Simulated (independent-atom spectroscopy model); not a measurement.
# TaTe₅Pt: neutron scattering length density

Material: TaTe₅Pt, density 8.154 g/cm³ (from a DFT-relaxed cell). Calculated from tabulated bound coherent scattering lengths (real part) and cross sections, with absorption scaled as 1/v; nuclear scattering only.

Input settings:

```yaml
task: "neutron"
elements: ["Ta", "Te", "Pt"]
counts: [1, 5, 1]
density: 8.154   # g/cm^3
wavelength: 4.0   # A
hydrogen: "none present"
```

Wavelength 4 Å.

- Scattering length density: 2.17 × 10⁻⁶ Å⁻²
- Critical q: 0.0105 Å⁻¹
- Absorption coefficient: 0.586 cm⁻¹
- Incoherent coefficient: 0.00286 cm⁻¹
- N × coherent cross section (no crystal structure): 0.188 cm⁻¹
- 1/e length, absorption and incoherent: 17.0 mm
- X-ray scattering length density at Cu Kα (rₑNΣf₁, Henke): 54.7 × 10⁻⁶ Å⁻²
